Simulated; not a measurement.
**Does relaxation matter for the field gradients of K2BaCuN6O12?**

Start: a COD entry, atoms as given.

Space group Fmmm (No. 69); a = 10.6850, b = 10.7280, c = 11.2190 Å.

```
site  Wyckoff  site symmetry       x       y       z
   K       8f            222  0.7500  0.7500  0.7500
  Ba       4b            mmm  0.5000  0.5000  0.5000
  Cu       4a            mmm  0.0000  0.0000  0.0000
  N5       8g            2mm  0.8092  0.5000  0.5000
  N7       8i            mm2  0.5000  0.5000  0.2060
  N9       8h            m2m  0.5000  0.1909  0.5000
 O11      16n            .m.  0.7495  0.5000  0.5940
 O15      16m            m..  0.5000  0.5977  0.2643
 O19      16o            ..m  0.4018  0.2505  0.5000
```

One atom of each set is listed; the run and its k-mesh use a cell of 22 atoms with edges of 7.76, 7.75, 7.57 Å.

All values are calculated (DFT, PBE, plane waves and PAW, scalar-relativistic, collinear spin, 420 eV cutoff, Γ-centred 4×4×4 k-points, Fermi–Dirac smearing 0.02 eV), not measured. Start moments as typed (μB): 1 on each Cu, none on the rest.

The largest force at the start is 1.9 eV/Å. Relaxing the ions at fixed cell moves them by 0.035 Å at most (atom 15, O) and 0.022 Å rms. End positions:

K (0.7500, 0.7500, 0.7500)
Ba (0.5000, 0.5000, 0.5000)
Cu (0.0000, 0.0000, 0.0000)
N5 (0.8085, 0.5000, 0.5000)
N7 (0.5000, 0.5000, 0.2071)
N9 (0.5000, 0.1912, 0.5000)
O11 (0.7486, 0.5000, 0.5959)
O15 (0.5000, 0.6002, 0.2663)
O19 (0.3993, 0.2510, 0.5000)

| site | moved (Å) | first shell before | first shell after | V_zz before (10²¹ V/m²) | η before |
| --- | --- | --- | --- | --- | --- |
| K | 0.000 | 12 O at 3.14–3.24 Å | 12 O at 3.12–3.23 Å | -0.45 | 0.59 |
| Ba | 0.000 | 12 O at 2.84–2.87 Å | 12 O at 2.83–2.88 Å | -4.33 | 0.22 |
| Cu | 0.000 | 4 N at 2.04–2.05 Å; also 2 N at 2.31 Å | 4 N at 2.05 Å; also 2 N at 2.32 Å | -13.62 | 0.00 |
| N5 | 0.007 | 2 O at 1.23 Å, 1 Cu at 2.04 Å | 2 O at 1.25 Å, 1 Cu at 2.05 Å | -8.98 | 0.24 |
| N7 | 0.012 | 2 O at 1.24 Å, angle 116° | 2 O at 1.26 Å, angle 117° | -10.87 | 0.29 |
| N9 | 0.003 | 2 O at 1.23 Å, 1 Cu at 2.05 Å | 2 O at 1.25 Å, 1 Cu at 2.05 Å | -8.75 | 0.23 |
| O11 | 0.024 | 1 N at 1.23 Å | 1 N at 1.25 Å | -19.05 | 0.59 |
| O15 | 0.035 | 1 N at 1.24 Å | 1 N at 1.26 Å | -18.86 | 0.52 |
| O19 | 0.028 | 1 N at 1.23 Å | 1 N at 1.25 Å | -19.14 | 0.57 |

Problem. What are V_zz and η after the relaxation?

Solution. 

```
site  V_zz after  η after  change of V_zz
   K       -0.47     0.56           -0.02
  Ba       -4.96     0.18           -0.63
  Cu      -13.32     0.02           +0.30
  N5       -8.85     0.21           +0.13
  N7      -10.62     0.26           +0.25
  N9       -8.59     0.19           +0.16
 O11      -19.25     0.62           -0.20
 O15      -19.16     0.56           -0.30
 O19      -19.42     0.61           -0.28
```

The largest change of V_zz is on Ba, from -4.33 to -4.96. The whole tensor moves most on O19, by 1.16 along its most changed direction. In per cent, |V_zz| changes by +14 on Ba, -2 on Cu, -2 to -1 on N, +1 to +2 on O (all sites that start above 0.5).

Without spin–orbit coupling (the program notes it for Ba) the gradients can shift by some per cent, and by up to a factor of two, as the program warns. With a gap of 0.2 eV on this mesh, small gradients can still move by 0.1 × 10²¹ V/m² or more as the k-mesh gets denser. All moments are parallel here, as the start or the cell imposes; many such compounds order antiparallel, where fields and spin densities carried over to other atoms largely cancel. The magnetic order is the one that the run reached from its start moments, not necessarily the measured one.

Of two timed runs behind this (inputs of 22 atoms), the shorter took 44 s of wall time and the longer 90 s, on 4 threads of Arm Neoverse V1. Launch command: `dft run input.yaml --threads 4 --pin off --max-ram 8192MiB --backend cpu --events-out ev --progress --plain --runs-dir out`. The hosts were shared, and the program was a development build.
